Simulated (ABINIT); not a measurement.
Crystal: LaSe.

```
La Se
1.0
     0.00000    3.03000    3.03000
     3.03000    0.00000    3.03000
     3.03000    3.03000    0.00000
La Se
1 1
Cartesian
  0.0000 0.0000 0.0000
  3.0300 3.0300 3.0300
```

```yaml
Program: ABINIT 10.8.3 (patched build)
Task: single point
Functional: PBE
Potentials_or_basis: JTH PAW PBE v2.0
Cutoff: 544 eV
k_mesh: 8 × 8 × 8
Occupations: fermi-dirac, width 0.05 eV
Spin: no spin polarisation
```

On this cell: pressure 1.8 GPa; largest force zero by symmetry; band gap on the k mesh none (metal or under the smearing width).

The same run follows on a disturbed copy (atoms moved at random, drawn with an rms of 0.05 Å):

```
CELL_PARAMETERS angstrom
0.00000 3.03000 3.03000
3.03000 0.00000 3.03000
3.03000 3.03000 0.00000
ATOMIC_POSITIONS crystal
La 0.00798 0.00200 0.98853
Se 0.49705 0.49449 0.50852
```

Q: What changes?

A: The energy (extrapolated to zero smearing) moves by +8.3 meV/atom; pressure 2.0 GPa; largest force 0.458 eV/Å; band gap on the k mesh none (metal or under the smearing width).

Forces in eV/Å, atoms in the order of the input:
```
La   0.237  0.173 -0.352
Se  -0.237 -0.173  0.352
```

Stress tensor (GPa, compression positive):
```
 1.95 -0.03  0.05
-0.03  1.89  0.04
 0.05  0.04  2.08
```

Timing: of two timed runs behind this (PBE single point; inputs of 2 atoms), the shorter took 29 s of wall time and the longer 4.3 min, on one thread of Arm Neoverse V1. Launch command: `abinit run.abi > log 2>&1`. The hosts were shared, so the times are rough.
